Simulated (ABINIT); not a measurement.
Here is an ABINIT 10.8.3 (patched build) calculation.

run.abi

```
ndtset 2

pp_dirpath "./"
pseudos "Si.LDA_PW-JTH.xml, C.LDA_PW-JTH.xml"

acell 3.0815713524 3.0815713524 3.0815713524 Angstrom
rprim
     0.0000000000     0.7071067812     0.7071067812
     0.7071067812     0.0000000000     0.7071067812
     0.7071067812     0.7071067812     0.0000000000
ntypat 2
znucl 14 6
natom 2
typat 1 2
xred
     0.0000000000     0.0000000000     0.0000000000
     0.7500000000     0.7500000000     0.7500000000

ecut 20.0
pawecutdg 40.0

ixc 1

occopt 3
tsmear 0.05 eV

nstep 100

iomode 3
prtwf 0
prteig 0
prtebands 0
enunit 1
prtden1 1

kptopt1 1
ngkpt1 10 10 10
nshiftk1 1
shiftk1 0.0 0.0 0.0
nband1 8
tolvrs1 1.0e-9

iscf2 -2
getden2 1
nband2 12
nbdbuf2 2
tolwfr2 1.0e-12
kptopt2 -9
ndivsm2 8
prteig2 1
kptbounds2
     0.0000000000     0.0000000000     0.0000000000
     0.5000000000     0.0000000000     0.5000000000
     0.5000000000     0.2500000000     0.7500000000
     0.3750000000     0.3750000000     0.7500000000
     0.0000000000     0.0000000000     0.0000000000
     0.5000000000     0.5000000000     0.5000000000
     0.6250000000     0.2500000000     0.6250000000
     0.5000000000     0.2500000000     0.7500000000
     0.5000000000     0.5000000000     0.5000000000
     0.3750000000     0.3750000000     0.7500000000
```

Potentials or basis: JTH PAW LDA v2.0.

Run with:

```console
$ abinit run.abi > log 2>&1
```

Problem. Predict the pressure.

Solution. -4.6 GPa.

Problem. What does it give for the band gap on the k mesh?

Solution. 1.31 eV, indirect (least direct gap 4.53 eV).

Problem. What does it give for the band gap along the path?

Solution. 1.31 eV, indirect (least direct gap 4.53 eV).

Levels at the corners of the path, in eV from the valence-band top:
| point | band 1 | band 2 | band 3 | band 4 | band 5 | band 6 | band 7 | band 8 |
| --- | --- | --- | --- | --- | --- | --- | --- | --- |
| Γ | -15.35 | 0.00 | 0.00 | 0.00 | 6.23 | 7.16 | 7.16 | 7.16 |
| X | -10.25 | -7.85 | -3.22 | -3.22 | 1.31 | 4.19 | 13.89 | 13.89 |
| W | -10.00 | -7.07 | -5.04 | -4.74 | 5.17 | 9.32 | 9.38 | 9.66 |
| K | -10.24 | -7.32 | -5.60 | -2.62 | 3.04 | 7.66 | 11.75 | 12.34 |
| Γ | -15.35 | 0.00 | 0.00 | 0.00 | 6.23 | 7.16 | 7.16 | 7.16 |
| L | -11.73 | -8.58 | -1.07 | -1.07 | 5.37 | 7.15 | 7.15 | 9.91 |
| U | -10.24 | -7.32 | -5.60 | -2.62 | 3.04 | 7.66 | 11.75 | 12.34 |
| W | -10.00 | -7.07 | -5.04 | -4.74 | 5.17 | 9.32 | 9.38 | 9.66 |
| L | -11.73 | -8.58 | -1.07 | -1.07 | 5.37 | 7.15 | 7.15 | 9.91 |
| K | -10.24 | -7.32 | -5.60 | -2.62 | 3.04 | 7.66 | 11.75 | 12.34 |

**What was measured.**

“Insight into the structural, elastic and electronic properties of a new orthorhombic 6O-SiC polytype”, 2020, pmc:7200658 quotes, for a bulk crystal of SiC: band gap 2.4 eV (indirect).

Against the measured gap of SiC, 2.4 eV (indirect; quoted in “Insight into the structural, elastic and electronic properties of a new orthorhombic 6O-SiC polytype”, 2020, pmc:7200658), the calculated 1.31 eV is off by -1.09 eV. The value is that of LDA-Teter, without temperature or zero-point motion. Semilocal functionals fall short of measured gaps as a rule.

Time and hardware: the LDA-Teter band structure behind this (2 atoms in its input) took 28 s (wall time) on one thread of Arm Neoverse V1. The host was shared with other jobs, which can slow a run.
